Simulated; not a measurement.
NbRh:

```
Rh Nb
1.0
     2.84200    0.00000    0.00000
     0.00000    2.84200    0.00000
     0.00000    0.00000    3.80900
Rh Nb
1 1
Cartesian
  1.4210 1.4210 1.9045
  0.0000 0.0000 0.0000
```

| Quantity | Value |
| --- | --- |
| Program | unnamed code |
| Task | relaxation of cell and atoms |
| Functional | PBEsol0 |
| Potentials or basis | built-in PAW |
| Cutoff | 420 eV (not typed: the program's choice for these potentials) |
| k mesh | 5 × 5 × 4 |
| Occupations | fermi-dirac, width 0.05 eV |
| Spin | no spin polarisation |

At the start: volume 15.38 Å³/atom.

Question: Where does the relaxation end?

Answer: It ends after 4 steps and the volume is 15.11 Å³/atom (-1.7 %); space group P4/mmm (No. 123, to 0.05 Å).

The path:
```
step  energy change (eV)  largest force (eV/Å)  volume (Å³)
   1              0.0000                0.0000        30.77
   2             -0.0079                0.0000        30.26
   3             -0.0080                0.0000        30.23
   4             -0.0078                0.0000        30.23
```

Final structure:
```
Rh Nb
1.0
     2.82393    0.00000    0.00000
     0.00000    2.82393    0.00000
     0.00000    0.00000    3.79055
Rh Nb
1 1
Cartesian
  1.4120 1.4120 1.8953
  0.0000 0.0000 0.0000
```

Caveat: the k mesh is coarse (spacing up to 0.44 Å⁻¹), so the values aren't converged, least of all with exact exchange; the plane-wave basis is chosen anew once the cell has moved, so the energies of steps on either side of that aren't comparable; the PAW data sets come from PBE, with cores solved anew for the run's functional, which leaves a small shift of forces and pressure.

The PBEsol0 cell relaxation behind this (2 atoms in its input) took 3.2 min on one NVIDIA H100 GPU, with 2 threads of AMD EPYC 7R13 (Zen 3). The host was shared, so the time is rough. The program was a development build.
